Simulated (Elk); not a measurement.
# AgRh (P-6m2) in Elk: single point with PBE

Aim: the single point of AgRh with PBE.

Everything below comes from runs of Elk 11.2.3 (patched build). Logs are shortened: lines on timing, memory, paths and dates and some standing lists are left out, and cuts for length are marked.

## Step 1: The crystal as given

The structure is hexagonal, space group P-6m2 (No. 187). The conventional cell has a = 2.778 Å, b = 2.778 Å, c = 4.809 Å, α = 90.00°, β = 90.00°, γ = 120.00°. Ag (site symmetry -6m2) has 6 Ag at 2.78 Å and 6 Rh at 2.89 Å as nearest neighbours. Rh (site symmetry -6m2) has 6 Rh at 2.78 Å and 6 Ag at 2.89 Å as nearest neighbours.

The cell comes from a database or a generator and needn't be the stable form of this composition.

## Step 2: Single point, PBE

Contents of elk.in:

```
tasks
  0

xctype
  20

rgkmax
  8.0

gmaxvr
  14.0

lmaxapw
  10

lmaxo
  10

nrmtscf
  1.5

nempty
  8

epspot
  1e-06

epsengy
  1e-05

maxscl
  120

stype
  3

swidth
  0.001837466

tforce
  .true.

sppath
  './'

avec
  5.24888098461 0.00000000000 0.00000000000
  -2.62444049231 4.54566427416 0.00000000000
  0.00000000000 0.00000000000 9.08694082233

atoms
  2
  'Ag.in'
  1
  0.0000000000 0.0000000000 0.5000000000   0.000 0.000 0.000
  'Rh.in'
  1
  0.6666666667 0.3333333333 0.0000000000   0.000 0.000 0.000

ngridk
  11 11 6
```

Contents of Ag.in:

```
 'Ag'                                       : spsymb
 'silver'                                   : spname
  -47.0000                                  : spzn
   196631.6998                              : spmass
  0.291730E-06    2.4600    45.2731    600    : rminsp, rmt, rmaxsp, nrmt
  15                                        : nstsp
   1   0   1   2.00000  T                   : nsp, lsp, ksp, occsp, spcore
   2   0   1   2.00000  T
   2   1   1   2.00000  T
   2   1   2   4.00000  T
   3   0   1   2.00000  T
   3   1   1   2.00000  T
   3   1   2   4.00000  T
   3   2   2   4.00000  T
   3   2   3   6.00000  T
   4   0   1   2.00000  F
   4   1   1   2.00000  F
   4   1   2   4.00000  F
   4   2   2   4.00000  F
   4   2   3   6.00000  F
   5   0   1   1.00000  F
   1                                        : apword
    0.1500   0  F                           : apwe0, apwdm, apwve
   0                                        : nlx
   6                                        : nlorb
   0   2                                    : lorbl, lorbord
    0.1500   0  F                           : lorbe0, lorbdm, lorbve
    0.1500   1  F
   1   2                                    : lorbl, lorbord
    0.1500   0  F                           : lorbe0, lorbdm, lorbve
    0.1500   1  F
   2   2                                    : lorbl, lorbord
    0.1500   0  F                           : lorbe0, lorbdm, lorbve
    0.1500   1  F
   0   2                                    : lorbl, lorbord
    0.1500   0  F                           : lorbe0, lorbdm, lorbve
   -3.4920   0  T
   1   2                                    : lorbl, lorbord
    0.1500   0  F                           : lorbe0, lorbdm, lorbve
   -2.0961   0  T
   2   2                                    : lorbl, lorbord
    0.1500   0  F                           : lorbe0, lorbdm, lorbve
   -0.2735   0  T
```

Contents of Rh.in:

```
 'Rh'                                       : spsymb
 'rhodium'                                  : spname
  -45.0000                                  : spzn
   187585.2511                              : spmass
  0.298142E-06    2.4600    45.1320    600    : rminsp, rmt, rmaxsp, nrmt
  15                                        : nstsp
   1   0   1   2.00000  T                   : nsp, lsp, ksp, occsp, spcore
   2   0   1   2.00000  T
   2   1   1   2.00000  T
   2   1   2   4.00000  T
   3   0   1   2.00000  T
   3   1   1   2.00000  T
   3   1   2   4.00000  T
   3   2   2   4.00000  T
   3   2   3   6.00000  T
   4   0   1   2.00000  F
   4   1   1   2.00000  F
   4   1   2   4.00000  F
   4   2   2   4.00000  F
   4   2   3   4.00000  F
   5   0   1   1.00000  F
   1                                        : apword
    0.1500   0  F                           : apwe0, apwdm, apwve
   0                                        : nlx
   6                                        : nlorb
   0   2                                    : lorbl, lorbord
    0.1500   0  F                           : lorbe0, lorbdm, lorbve
    0.1500   1  F
   1   2                                    : lorbl, lorbord
    0.1500   0  F                           : lorbe0, lorbdm, lorbve
    0.1500   1  F
   2   2                                    : lorbl, lorbord
    0.1500   0  F                           : lorbe0, lorbdm, lorbve
    0.1500   1  F
   0   2                                    : lorbl, lorbord
    0.1500   0  F                           : lorbe0, lorbdm, lorbve
   -3.0301   0  T
   1   2                                    : lorbl, lorbord
    0.1500   0  F                           : lorbe0, lorbdm, lorbve
   -1.8089   0  T
   2   2                                    : lorbl, lorbord
    0.1500   0  F                           : lorbe0, lorbdm, lorbve
   -0.2190   0  T
```

Potentials or basis: APW+lo.

Command:

```sh
$ OMP_NUM_THREADS=2 elk
```

INFO.OUT:

```text
┌─────────────────────────┐
│ Elk code version 11.2.3 │
└─────────────────────────┘

All units are atomic (Hartree, Bohr, etc.)

┌─────────────────────────────────────────────────┐
│ Ground-state run starting from atomic densities │
└─────────────────────────────────────────────────┘

Lattice vectors :
   5.248880985       0.000000000       0.000000000
  -2.624440492       4.545664274       0.000000000
   0.000000000       0.000000000       9.086940822

Reciprocal lattice vectors :
   1.197052348      0.6911184954      -0.000000000
   0.000000000       1.382236991       0.000000000
   0.000000000      -0.000000000      0.6914522093

Unit cell volume      :    216.8112346
Brillouin zone volume :    1.144083764

Muffin-tin inner radius fraction :   0.1000000000E-01

Nuclei treated as point charges

Species : 1 (Ag)
 parameters loaded from : Ag.in
 name : silver
 nuclear charge    :   -47.00000000
 electronic charge :    47.00000000
 atomic mass :    196631.6998
 muffin-tin radius :    2.460000000
 number of radial points in muffin-tin :    897
 inner part over the whole radius :   0.9876961862E-02
 number on inner part of muffin-tin    :    644
 approximate nuclear radius :   0.8648227117E-04
 number of mesh points to nuclear radius :    335
 atomic positions (lattice), magnetic fields (Cartesian) :
  1 :   0.00000000  0.00000000  0.00000000    0.00000000  0.00000000  0.00000000

Species : 2 (Rh)
 parameters loaded from : Rh.in
 name : rhodium
 nuclear charge    :   -45.00000000
 electronic charge :    45.00000000
 atomic mass :    187585.2511
 muffin-tin radius :    2.460000000
 number of radial points in muffin-tin :    897
 inner part over the whole radius :   0.9937782709E-02
 number on inner part of muffin-tin    :    644
 approximate nuclear radius :   0.8524867730E-04
 number of mesh points to nuclear radius :    334
 atomic positions (lattice), magnetic fields (Cartesian) :
  1 :   0.66666667  0.33333333  0.50000000    0.00000000  0.00000000  0.00000000

Total number of atoms per unit cell :    2
Total muffin-tin volume :    124.7165034
 ratio of muffin-tin to unit cell volume :   0.5752308160

Spin treatment :
 spin-unpolarised

Number of Bravais lattice symmetries :   24
Number of crystal symmetries         :   12
Crystal has no inversion symmetry
Complex Hermitian eigensolver will be used

k-point grid :     11    11     6
k-point offset :    0.000000000       0.000000000       0.000000000
k-point set is reduced with full crystal symmetry group
Total number of k-points :      104

Muffin-tin radius times maximum |G+k| :    8.000000000
 using average radius
Maximum |G+k| for APW functions       :    3.252032520
Maximum (1/2)|G+k|²                   :    5.287857757
Maximum |G| for potential and density :    14.00000000
Constant for pseudocharge density :    9
 order of it for each species :   16  16
 order of it for pair densities of each species (exact exchange by exxq0 0: 20) :   13  13
Radial integration step length :    1

G-vector grid sizes :     24    24    42
Number of G-vectors :    10007

Maximum angular momentum used for
 APW functions            :   10
 outer part of muffin-tin :   10
 inner part of muffin-tin :    2

Total nuclear charge    :   -92.00000000
Total core charge       :    56.00000000
Total valence charge    :    36.00000000
Total excess charge     :    0.000000000
Total electronic charge :    92.00000000

Effective Wigner radius, rₛ :   0.8255342864

Number of empty states         :     16
Total number of valence states :     35
Total number of core states    :     56

Third-order local-orbitals added for an l without core states : T
Total number of local-orbitals :     36

Exchange-correlation functional :     20     0     0
 Perdew-Burke-Ernzerhof, Phys. Rev. Lett. 77, 3865 (1996)
 gradient requirement :    1
 generalised gradient approximation (GGA)
[... 18 lines left out ...]

Energies :
 Fermi                       :     0.15659870621426
 sum of occupied eigenvalues :     -6047.5606898454
 electron kinetic            :      10542.266534144
 core electron kinetic       :      10204.628595777
 Coulomb                     :     -20357.519183721
 Coulomb potential           :     -16220.495701772
 nuclear-nuclear             :     -1281.2830059820
 electron-nuclear            :     -21971.368808620
 Madelung                    :     -12247.271332835
 xc potential                :     -369.33152221763
 exchange                    :     -282.87891393823
 correlation                 :     -4.9216490923343
 electron entropic           :    -0.10703024501002E-02
 total energy                :     -10103.054282909

Density of states at Fermi energy :    99.08137723
 (states/Hartree/unit cell)

Estimated indirect band gap :   0.3132933593E-03
 from k-point 79 to k-point 8
Estimated direct band gap   :   0.5708098267E-02
 at k-point 68

Charges :
 core                        :    56.00000000
 valence                     :    36.00000000
 interstitial                :    3.110820132
 muffin-tins (core leakage)
  species : 1 (Ag)
   atom 1                    :    45.39620366     ( -0.1133756101E-05)
  species : 2 (Rh)
   atom 1                    :    43.49297621     ( -0.1089963526E-05)
 total in muffin-tins        :    88.88917987
 total calculated charge     :    92.00000843
 total charge                :    92.00000000
 error                       :   0.8428980834E-05

┌─────────────────┐
│ Loop number : 2 │
└─────────────────┘

Energies :
 Fermi                       :     0.15748384798921
 sum of occupied eigenvalues :     -6047.6090292266
 electron kinetic            :      10542.457602246
 core electron kinetic       :      10204.627919900
 Coulomb                     :     -20357.780427895
 Coulomb potential           :     -16220.306760880
 nuclear-nuclear             :     -1281.2830059820
 electron-nuclear            :     -21972.086238167
 Madelung                    :     -12247.627047455
 xc potential                :     -369.75987059266
 exchange                    :     -282.89700055050
 correlation                 :     -4.9216726974340
 electron entropic           :    -0.10586559911142E-02
 total energy                :     -10103.142557553

Density of states at Fermi energy :    98.09541801
 (states/Hartree/unit cell)

Estimated indirect band gap :   0.2225694710E-03
 from k-point 80 to k-point 8
Estimated direct band gap   :   0.6283455376E-02
 at k-point 68

Charges :
 core                        :    56.00000000
 valence                     :    36.00000000
 interstitial                :    3.102568862
 muffin-tins (core leakage)
  species : 1 (Ag)
   atom 1                    :    45.41069058     ( -0.1133767331E-05)
  species : 2 (Rh)
   atom 1                    :    43.48674056     ( -0.1090014134E-05)
 total in muffin-tins        :    88.89743114
 total calculated charge     :    92.00000838
 total charge                :    92.00000000
 error                       :   0.8382655423E-05

RMS change in Kohn-Sham potential (target) :   0.1288580997     (  0.1000000000E-05)
Absolute change in total energy (target)   :   0.8827464335E-01 (  0.1000000000E-04)

[... 13 loops left out; their totals and residuals stand in TOTENERGY.OUT and RMSDVS.OUT ...]

┌──────────────────┐
│ Loop number : 16 │
└──────────────────┘

Energies :
 Fermi                       :     0.29380595634709
 sum of occupied eigenvalues :     -6037.8234687788
 electron kinetic            :      10550.908128908
 core electron kinetic       :      10204.136372779
 Coulomb                     :     -20365.028635592
 Coulomb potential           :     -16212.503849615
 nuclear-nuclear             :     -1281.2830059820
 electron-nuclear            :     -21994.649064676
 Madelung                    :     -12258.776710784
 xc potential                :     -376.22774807165
 exchange                    :     -283.51073419280
 correlation                 :     -4.9210178345865
 electron entropic           :    -0.94361629527549E-03
 total energy                :     -10102.553202327

Density of states at Fermi energy :    83.65429081
 (states/Hartree/unit cell)

Estimated indirect band gap :   0.1413377515E-02
 from k-point 64 to k-point 9
Estimated direct band gap   :   0.5082535459E-02
 at k-point 90

Charges :
 core                        :    56.00000000
 valence                     :    36.00000000
 interstitial                :    2.751788872
 muffin-tins (core leakage)
  species : 1 (Ag)
   atom 1                    :    45.70495045     ( -0.1133952409E-05)
  species : 2 (Rh)
   atom 1                    :    43.54326067     ( -0.1091717706E-05)
 total in muffin-tins        :    89.24821113
 total calculated charge     :    92.00000729
 total charge                :    92.00000000
 error                       :   0.7291227647E-05

RMS change in Kohn-Sham potential (target) :   0.1602614334E-06 (  0.1000000000E-05)
Absolute change in total energy (target)   :   0.9778670574E-05 (  0.1000000000E-04)

Convergence targets achieved

┌──────────────────┐
│ Loop number : 17 │
└──────────────────┘

Energies :
 Fermi                       :     0.29380615020419
 sum of occupied eigenvalues :     -6037.8234547425
 electron kinetic            :      10550.908132761
 core electron kinetic       :      10204.136379398
 Coulomb                     :     -20365.028636326
 Coulomb potential           :     -16212.503851295
 nuclear-nuclear             :     -1281.2830059820
 electron-nuclear            :     -21994.649064307
 Madelung                    :     -12258.776710679
 xc potential                :     -376.22773620843
 exchange                    :     -283.51073419640
 correlation                 :     -4.9210178095899
 electron entropic           :    -0.94361644945010E-03
 total energy                :     -10102.553199188

Density of states at Fermi energy :    83.65430428
 (states/Hartree/unit cell)

Estimated indirect band gap :   0.1413375918E-02
 from k-point 64 to k-point 4
Estimated direct band gap   :   0.5082530497E-02
 at k-point 90

Charges :
 core                        :    56.00000000
 valence                     :    36.00000000
 interstitial                :    2.751788284
 muffin-tins (core leakage)
  species : 1 (Ag)
   atom 1                    :    45.70495080     ( -0.1133951422E-05)
  species : 2 (Rh)
   atom 1                    :    43.54326092     ( -0.1091718858E-05)
 total in muffin-tins        :    89.24821172
 total calculated charge     :    92.00000729
 total charge                :    92.00000000
 error                       :   0.7291223213E-05

┌──────────────────────────────┐
│ Self-consistent loop stopped │
└──────────────────────────────┘

Wrote STATE.OUT

Warning : forces can be off the total's slope at a low rgkmax or by a GGA

Forces :
 species :    1 (Ag)
  atom :    1
   Hellmann-Feynman          :     0.00000000    0.00000000    0.00000000
   IBS                       :    -0.00000000   -0.00000000    0.00000000
   total force               :    -0.00000000    0.00000000    0.00000000
   total magnitude           :     0.00000000
 species :    2 (Rh)
  atom :    1
   Hellmann-Feynman          :    -0.00000000   -0.00000000    0.00000000
   IBS                       :     0.00000000    0.00000000    0.00000000
   total force               :     0.00000000   -0.00000000    0.00000000
   total magnitude           :     0.00000000
```

It took 76 s on 2 threads of Arm Neoverse V1, shared host; peak memory 0.12 GiB.

What came out:

* Free energy: -274904.4772 eV
* Band gap on the k mesh: none (metal or under the smearing width)
* Density of states at the Fermi level: 3.07 states/eV per cell

Levels at points of the mesh, in eV from the Fermi level:
```csv
k point,band 16,band 17,band 18,band 19,band 20,band 21
"(0.00, 0.00, 0.00)",-1.78,-1.78,0.13,0.13,0.17,5.35
"(0.00, 0.00, 0.50)",-2.46,-1.58,-1.58,0.10,0.10,11.65
```

## Step 3: The reference run

An earlier run on the cell as given: functional PBE; potentials or basis APW+lo converged; rgkmax 10; k mesh 11 × 11 × 6; occupations fermi-dirac, width 0.05 eV; no spin polarisation.

* Band gap on the k mesh: none (metal or under the smearing width)
* Density of states at the Fermi level: 3.12 states/eV per cell
